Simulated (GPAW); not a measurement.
# InAs (P6_3mc) in GPAW: notebook

The runs below take InAs through relaxation of cell and atoms, single point, with PBEsol, PBE.

Everything below comes from runs of GPAW 26.7.0. Logs are shortened: lines on timing, memory, paths and dates and some standing lists are left out, and cuts for length are marked. The log counts tension as positive stress, the text compression.

### Step 1. The crystal as given

Symmetry: P6_3mc, No. 186, hexagonal system. The conventional cell has a = 4.311 Å, b = 4.311 Å, c = 7.089 Å, α = 90.00°, β = 90.00°, γ = 120.00°. In (site symmetry 3m) has 4 As at 2.64 to 2.65 Å as nearest neighbours. Around As (site symmetry 3m) lie 4 In at 2.64 to 2.65 Å.

Measurements of this composition are mostly on another form, of space group No. 216.

### Step 2. Relaxation of cell and atoms, PBEsol

run.py

```python
from ase.filters import FrechetCellFilter
from ase.io import read, write
from ase.optimize import FIRE
from gpaw import GPAW, PW, setup_paths

setup_paths.insert(0, '.')

atoms = read('InAs.cif')

calc = GPAW(mode=PW(600),
            xc='PBEsol',
            kpts={'size': (5, 5, 3), 'gamma': True},
            occupations={'name': 'fermi-dirac', 'width': 0.05},
            nbands=31,
            convergence={'density': 1e-06, 'energy': 1e-06, 'eigenstates': 1e-10},
            maxiter=150,
            txt='gpaw.txt')
atoms.calc = calc
opt = FIRE(FrechetCellFilter(atoms), trajectory='relax.traj', logfile='-')
done = opt.run(fmax=0.02, steps=60)
calc.write('gs.gpw')
write('result.traj', atoms)
print('Converged:', done)
print('Cell:', atoms.cell.cellpar().round(4))
print('Volume:', round(atoms.get_volume(), 4))
print(atoms.get_scaled_positions().round(5))
```

InAs.cif

```cif
data_InAs
_cell_length_a 4.31139970
_cell_length_b 4.31139970
_cell_length_c 7.08878558
_cell_angle_alpha 90.00000000
_cell_angle_beta 90.00000000
_cell_angle_gamma 120.00000000
_space_group_name_H-M_alt 'P1'
_space_group_name_Hall 'P 1'
_space_group_IT_number 1
loop_
_space_group_symop_operation_xyz
'x,y,z'
loop_
_atom_site_label
_atom_site_type_symbol
_atom_site_symmetry_multiplicity
_atom_site_Wyckoff_symbol
_atom_site_fract_x
_atom_site_fract_y
_atom_site_fract_z
_atom_site_occupancy
In1 In 1 a 0.3333333333 0.6666666667 0.0005881400 1
In2 In 1 a 0.6666666667 0.3333333333 0.5005881400 1
As1 As 1 a 0.3333333333 0.6666666667 0.3749118600 1
As2 As 1 a 0.6666666667 0.3333333333 0.8749118600 1
```

Potentials or basis: PAW data sets generated in the run's folder for this functional, pw.

Launch:

```bash
$ gpaw-setup -f PBEsol As In
$ OMP_NUM_THREADS=1 python run.py
```

gpaw.txt:

```text
__  _  _
 | _ |_)|_||  |
 |__||  | ||/\| - 26.7.0

Input parameters:
  mode=PW(ecut=600.0),
  convergence={'density': 1e-06, 'energy': 1e-06, 'eigenstates': 1e-10},
  kpts=MonkhorstPack(size=(5, 5, 3), gamma=True),
  maxiter=150,
  nbands=31,
  occupations=Occupations(name='fermi-dirac', width=0.05),
  xc=XC(name='PBEsol')

Diagonalizing LCAO Hamiltonian
Converting LCAO to pw mode

            As

        As  In

        In

Atoms  # Å, Bohr magnetons
|   | symbol |         x |        y |        z |    initial magnetic moments |
|---|--------|-----------|----------|----------|-----------------------------|
| 0 |     In | -0.000000 | 2.489188 | 0.004169 | ( 0.0000,  0.0000,  0.0000) |
| 1 |     In |  2.155700 | 1.244594 | 3.548562 | ( 0.0000,  0.0000,  0.0000) |
| 2 |     As | -0.000000 | 2.489188 | 2.657670 | ( 0.0000,  0.0000,  0.0000) |
| 3 |     As |  2.155700 | 1.244594 | 6.202063 | ( 0.0000,  0.0000,  0.0000) |

Unit cell  # Å
| periodic |         x |        y |        z |  lengths |     angles |
|----------|-----------|----------|----------|----------|------------|
|      yes |  4.311400 | 0.000000 | 0.000000 | 4.311400 |  90.000000 |
|      yes | -2.155700 | 3.733782 | 0.000000 | 4.311400 |  90.000000 |
|      yes |  0.000000 | 0.000000 | 7.088786 | 7.088786 | 120.000000 |

Number of symmetries: 6
Symmetry operations  # r_c * U_cc + t_c -> r_c
|   | kind |            matrix            |
|---|------|------------------------------|
| 0 |  σ   |  1, 1, 0,  0,-1, 0,  0, 0, 1 |
| 1 |  E   |  1, 0, 0,  0, 1, 0,  0, 0, 1 |
| 2 |  C3  |  0, 1, 0, -1,-1, 0,  0, 0, 1 |
| 3 |  σ   |  0,-1, 0, -1, 0, 0,  0, 0, 1 |
| 4 |  σ   | -1, 0, 0,  1, 1, 0,  0, 0, 1 |
| 5 |  C3  | -1,-1, 0,  1, 0, 0,  0, 0, 1 |

BZ-sampling:
  Number of BZ points: 75
  Number of IBZ points: 12
[... 167 lines left out ...]
|         11 |        -5.904 |     2.000 |
|         12 |        -1.267 |     2.000 |
|         13 |         3.423 |     2.000 |
|         14 |         3.423 |     2.000 |
|         15 |         4.022 |     2.000 |
|         16 |         4.345 |     1.811 |
[... 8 lines left out ...]
|         25 |        11.434 |     0.000 |
|         26 |        11.867 |     0.000 |
|        ... |               |           |
|         30 |        13.690 |     0.000 |

No gap
No difference between direct/indirect transitions

Stress tensor  # eV/Ang^3
|         x |        y |         z |
|-----------|----------|-----------|
|  0.003998 | 0.000000 | -0.000000 |
| -0.000000 | 0.003998 |  0.000000 |
| -0.000000 | 0.000000 |  0.005360 |

Forces  # eV/Ang
|        x |       y |        z |
|----------|---------|----------|
|  0.00000 | 0.00000 |  0.01724 |  # In   0
| -0.00000 | 0.00000 |  0.01724 |  # In   1
|  0.00000 | 0.00000 | -0.01724 |  # As   2
| -0.00000 | 0.00000 | -0.01724 |  # As   3

Interpolating wave functions to new cell

            As

        As  In

        In

Atoms  # Å, Bohr magnetons
|   | symbol |         x |        y |        z |    initial magnetic moments |
|---|--------|-----------|----------|----------|-----------------------------|
| 0 |     In | -0.000000 | 2.488478 | 0.004340 | ( 0.0000,  0.0000,  0.0000) |
| 1 |     In |  2.155085 | 1.244239 | 3.547378 | ( 0.0000,  0.0000,  0.0000) |
| 2 |     As | -0.000000 | 2.488478 | 2.656482 | ( 0.0000,  0.0000,  0.0000) |
| 3 |     As |  2.155085 | 1.244239 | 6.199520 | ( 0.0000,  0.0000,  0.0000) |

Unit cell  # Å
| periodic |         x |         y |         z |  lengths |     angles |
|----------|-----------|-----------|-----------|----------|------------|
|      yes |  4.310171 | -0.000000 |  0.000000 | 4.310171 |  90.000000 |
|      yes | -2.155085 |  3.732717 | -0.000000 | 4.310171 |  90.000000 |
|      yes |  0.000000 | -0.000000 |  7.086076 | 7.086076 | 120.000000 |

Number of symmetries: 6
Symmetry operations  # r_c * U_cc + t_c -> r_c
|   | kind |            matrix            |
|---|------|------------------------------|
| 0 |  σ   |  1, 1, 0,  0,-1, 0,  0, 0, 1 |
| 1 |  E   |  1, 0, 0,  0, 1, 0,  0, 0, 1 |
| 2 |  C3  |  0, 1, 0, -1,-1, 0,  0, 0, 1 |
| 3 |  σ   |  0,-1, 0, -1, 0, 0,  0, 0, 1 |
| 4 |  σ   | -1, 0, 0,  1, 1, 0,  0, 0, 1 |
| 5 |  C3  | -1,-1, 0,  1, 0, 0,  0, 0, 1 |

BZ-sampling:
  Number of BZ points: 75
  Number of IBZ points: 12
[... 163 lines left out ...]
|         11 |        -5.896 |     2.000 |
|         12 |        -1.263 |     2.000 |
|         13 |         3.431 |     2.000 |
|         14 |         3.431 |     2.000 |
|         15 |         4.037 |     2.000 |
|         16 |         4.354 |     1.814 |
[... 8 lines left out ...]
|         25 |        11.446 |     0.000 |
|         26 |        11.881 |     0.000 |
|        ... |               |           |
|         30 |        13.703 |     0.000 |

No gap
No difference between direct/indirect transitions

Stress tensor  # eV/Ang^3
|        x |         y |        z |
|----------|-----------|----------|
| 0.003733 | -0.000000 | 0.000000 |
| 0.000000 |  0.003733 | 0.000000 |
| 0.000000 |  0.000000 | 0.004950 |

Forces  # eV/Ang
|        x |        y |        z |
|----------|----------|----------|
|  0.00000 |  0.00000 |  0.01424 |  # In   0
| -0.00000 |  0.00000 |  0.01430 |  # In   1
|  0.00000 | -0.00000 | -0.01427 |  # As   2
| -0.00000 |  0.00000 | -0.01433 |  # As   3

Interpolating wave functions to new cell

            As

        As  In

        In
[... 213 lines left out ...]
No gap
No difference between direct/indirect transitions

Stress tensor  # eV/Ang^3
|        x |         y |         z |
|----------|-----------|-----------|
| 0.003216 | -0.000000 |  0.000000 |
| 0.000000 |  0.003216 | -0.000000 |
| 0.000000 | -0.000000 |  0.004162 |

Forces  # eV/Ang
|        x |       y |        z |
|----------|---------|----------|
| -0.00000 | 0.00000 |  0.00885 |  # In   0
|  0.00000 | 0.00000 |  0.00882 |  # In   1
|  0.00000 | 0.00000 | -0.00888 |  # As   2
| -0.00000 | 0.00000 | -0.00886 |  # As   3

Interpolating wave functions to new cell

            As

        As  In

        In

Atoms  # Å, Bohr magnetons
|   | symbol |         x |        y |        z |    initial magnetic moments |
|---|--------|-----------|----------|----------|-----------------------------|
| 0 |     In | -0.000000 | 2.485165 | 0.005035 | ( 0.0000,  0.0000,  0.0000) |
| 1 |     In |  2.152216 | 1.242582 | 3.541827 | ( 0.0000,  0.0000,  0.0000) |
| 2 |     As | -0.000000 | 2.485165 | 2.651093 | ( 0.0000,  0.0000,  0.0000) |
| 3 |     As |  2.152216 | 1.242582 | 6.187883 | ( 0.0000,  0.0000,  0.0000) |
[... 445 lines left out ...]
No gap
No difference between direct/indirect transitions

Stress tensor  # eV/Ang^3
|        x |         y |         z |
|----------|-----------|-----------|
| 0.001523 | -0.000000 |  0.000000 |
| 0.000000 |  0.001523 | -0.000000 |
| 0.000000 | -0.000000 |  0.001707 |

Forces  # eV/Ang
|       x |        y |        z |
|---------|----------|----------|
| 0.00000 |  0.00000 | -0.00535 |  # In   0
| 0.00000 |  0.00000 | -0.00536 |  # In   1
| 0.00000 | -0.00000 |  0.00535 |  # As   2
| 0.00000 |  0.00000 |  0.00535 |  # As   3

Interpolating wave functions to new cell

            As

            In
        As

        In

Atoms  # Å, Bohr magnetons
|   | symbol |         x |        y |        z |    initial magnetic moments |
|---|--------|-----------|----------|----------|-----------------------------|
| 0 |     In | -0.000000 | 2.480121 | 0.005635 | ( 0.0000,  0.0000,  0.0000) |
| 1 |     In |  2.147848 | 1.240061 | 3.533251 | ( 0.0000,  0.0000,  0.0000) |
| 2 |     As | -0.000000 | 2.480121 | 2.643600 | ( 0.0000,  0.0000,  0.0000) |
| 3 |     As |  2.147848 | 1.240061 | 6.171216 | ( 0.0000,  0.0000,  0.0000) |
[... 186 lines left out ...]
|         11 |        -5.814 |     2.000 |
|         12 |        -1.215 |     2.000 |
|         13 |         3.524 |     2.000 |
|         14 |         3.524 |     2.000 |
|         15 |         4.206 |     1.999 |
|         16 |         4.461 |     1.834 |
[... 8 lines left out ...]
|         25 |        11.584 |     0.000 |
|         26 |        12.040 |     0.000 |
|        ... |               |           |
|         30 |        13.848 |     0.000 |

No gap
No difference between direct/indirect transitions

Stress tensor  # eV/Ang^3
|         x |         y |         z |
|-----------|-----------|-----------|
|  0.000429 | -0.000000 |  0.000000 |
| -0.000000 |  0.000429 | -0.000000 |
|  0.000000 | -0.000000 |  0.000271 |

Forces  # eV/Ang
|        x |        y |        z |
|----------|----------|----------|
|  0.00000 |  0.00000 | -0.01065 |  # In   0
| -0.00000 |  0.00000 | -0.01062 |  # In   1
| -0.00000 | -0.00000 |  0.01062 |  # As   2
| -0.00000 |  0.00000 |  0.01060 |  # As   3

# Writing to gs.gpw (mode='')
```

Wall time 2.5 min (1 thread of Arm Neoverse V1, shared host); peak memory 0.25 GiB.

What came out:

- Free energy: -17.3633 eV
- Relaxed volume: 28.19 Å³/atom
- Relaxed cell: a = 4.296 Å, b = 4.296 Å, c = 7.055 Å, α = 90.00°, β = 90.00°, γ = 120.00°
- Space group after relaxing (to 0.05 Å): P6_3mc (No. 186)
- Energy gained by relaxing: 0.8 meV/atom
- Ionic steps: 6
- Pressure after relaxing: -0.1 GPa
- Largest force after relaxing: 0.011 eV/Å
- Band gap on the k mesh: none (metal or under the smearing width)

Forces in eV/Å, atoms in the order of the input:
```
In   0.000  0.000 -0.011
In   0.000  0.000 -0.011
As   0.000  0.000  0.011
As   0.000  0.000  0.011
```

Step by step:
```tsv
step	energy change (eV)	largest force (eV/Å)	pressure (GPa)	volume (Å³)
1	0.0000	0.0172	-0.71	114.11
2	-0.0005	0.0143	-0.66	114.01
3	-0.0013	0.0089	-0.57	113.80
4	-0.0022	0.0019	-0.43	113.50
5	-0.0029	0.0054	-0.25	113.14
6	-0.0032	0.0107	-0.06	112.75
```

Final structure:
```xyz
4
Lattice="4.2957 0.0000 0.0000 -2.1478 3.7202 0.0000 0.0000 0.0000 7.0552" Properties=species:S:1:pos:R:3 pbc="T T T"
In    0.0000    2.4801    0.0056
In    2.1478    1.2401    3.5333
As    0.0000    2.4801    2.6436
As    2.1478    1.2401    6.1712
```

Levels at points of the mesh, in eV from the Fermi level:
| k point | band 14 | band 15 | band 16 | band 17 | band 18 | band 19 | band 20 | band 21 | band 22 | band 23 |
| --- | --- | --- | --- | --- | --- | --- | --- | --- | --- | --- |
| (0.00, 0.00, 0.00) | -1.06 | -1.06 | -0.38 | -0.12 | -0.01 | -0.01 | 0.59 | 3.65 | 3.65 | 3.96 |

Caveat: the real-space grid changes only in steps as the cell moves; this crystal is a semiconductor, whose small gap the functional closes, so the metal is an error of the method.

### Step 3. Single point, PBE

run.py

```python
from ase import Atoms
from ase.dft.bandgap import bandgap
from ase.io import write
from ase.units import GPa
from gpaw import GPAW, PW

atoms = Atoms(['In', 'In', 'As', 'As'],
              cell=[[4.3113997005, 0.0, 0.0],
                    [-2.1556998503, 3.7337816665, 0.0],
                    [0.0, 0.0, 7.08878558]],
              scaled_positions=[[0.3333333333, 0.6666666667, 0.00058814],
                                [0.6666666667, 0.3333333333, 0.50058814],
                                [0.3333333333, 0.6666666667, 0.37491186],
                                [0.6666666667, 0.3333333333, 0.87491186]],
              pbc=True)

calc = GPAW(mode=PW(340),
            xc='PBE',
            kpts={'size': (5, 5, 3), 'gamma': True},
            occupations={'name': 'fermi-dirac', 'width': 0.05},
            nbands=31,
            convergence={'density': 1e-05, 'energy': 1e-05},
            maxiter=75,
            txt='gpaw.txt')
atoms.calc = calc
energy = atoms.get_potential_energy()
forces = atoms.get_forces()
stress = atoms.get_stress()
calc.write('gs.gpw')
write('result.traj', atoms)
print(f'Energy: {energy:.6f} eV')
print('Forces (eV/A):')
print(forces.round(4))
print('Stress (GPa):', (stress / GPa).round(3))
print('Fermi level:', round(calc.get_fermi_level(), 4), 'eV')
print(f'Gap: {bandgap(calc)[0]:.4f} eV, direct: {bandgap(calc, direct=True)[0]:.4f} eV')
```

Potentials or basis: GPAW PAW data sets (gpaw-data 1.2.1), pw.

Launch:

```bash
$ OMP_NUM_THREADS=1 python run.py
```

gpaw.txt:

```text
__  _  _
 | _ |_)|_||  |
 |__||  | ||/\| - 26.7.0

Input parameters:
  mode=PW(ecut=340.0),
  convergence={'density': 1e-05, 'energy': 1e-05},
  kpts=MonkhorstPack(size=(5, 5, 3), gamma=True),
  maxiter=75,
  nbands=31,
  occupations=Occupations(name='fermi-dirac', width=0.05),
  xc=XC(name='PBE')

Diagonalizing LCAO Hamiltonian
Converting LCAO to pw mode

            As

        As  In

        In

Atoms  # Å, Bohr magnetons
|   | symbol |         x |        y |        z |    initial magnetic moments |
|---|--------|-----------|----------|----------|-----------------------------|
| 0 |     In | -0.000000 | 2.489188 | 0.004169 | ( 0.0000,  0.0000,  0.0000) |
| 1 |     In |  2.155700 | 1.244594 | 3.548562 | ( 0.0000,  0.0000,  0.0000) |
| 2 |     As | -0.000000 | 2.489188 | 2.657670 | ( 0.0000,  0.0000,  0.0000) |
| 3 |     As |  2.155700 | 1.244594 | 6.202063 | ( 0.0000,  0.0000,  0.0000) |

Unit cell  # Å
| periodic |         x |        y |        z |  lengths |     angles |
[... 161 lines left out ...]
Converged in 10 steps
Energy contributions relative to reference atoms: (reference = -442956.786521)

Energy contributions:
  Kinetic:          57.072824
  Coulomb:         -53.429750
  Zero:              1.052624
  External:          0.000000
  Xc:              -19.798281
  Entropy:          -0.002381
  Spinorbit:         0.000000
  ----------------------------
  Free energy:     -15.104964
  Extrapolated:    -15.103773

dipole moment: (0.000001, -0.000013, -20.072377)  # |e|*Ang

Fermi level: 4.598
Eigenvalues  # (at kpt = [0.000, 0.000, 0.000])
| band index |      eig [eV] | occ [0-2] |
|------------|---------------|-----------|
|          0 |        -9.776 |     2.000 |
|        ... |               |           |
|         11 |        -5.749 |     2.000 |
|         12 |        -1.091 |     2.000 |
|         13 |         3.570 |     2.000 |
|         14 |         3.570 |     2.000 |
|         15 |         4.229 |     1.999 |
|         16 |         4.490 |     1.795 |
[... 8 lines left out ...]
|         25 |        11.745 |     0.000 |
|         26 |        12.126 |     0.000 |
|        ... |               |           |
|         30 |        13.980 |     0.000 |

No gap
No difference between direct/indirect transitions

Forces  # eV/Ang
|        x |        y |        z |
|----------|----------|----------|
| -0.00000 | -0.00000 |  0.02343 |  # In   0
|  0.00000 |  0.00000 |  0.02318 |  # In   1
| -0.00000 |  0.00000 | -0.02334 |  # As   2
| -0.00000 |  0.00000 | -0.02315 |  # As   3

Stress tensor  # eV/Ang^3
|        x |        y |        z |
|----------|----------|----------|
| 0.004076 | 0.000000 | 0.000000 |
| 0.000000 | 0.004076 | 0.000000 |
| 0.000000 | 0.000000 | 0.005242 |

# Writing to gs.gpw (mode='')
```

It took 12 s on 1 thread of Arm Neoverse V1, shared host; peak memory 0.15 GiB.

The run converged, but some of its settings lie outside the range that counts as converged, so its numbers aren't taken as properties of the crystal.

Results:

```yaml
Free_energy: -15.1050 eV
Pressure: -0.7 GPa
Largest_force: 0.023 eV/Å
Band_gap_on_the_k_mesh: none (metal or under the smearing width)
```

Caveat: the cutoff is short for stress and forces, so pressures can be off by a GPa or more; this crystal is a semiconductor, whose small gap the functional closes, so the metal is an error of the method.
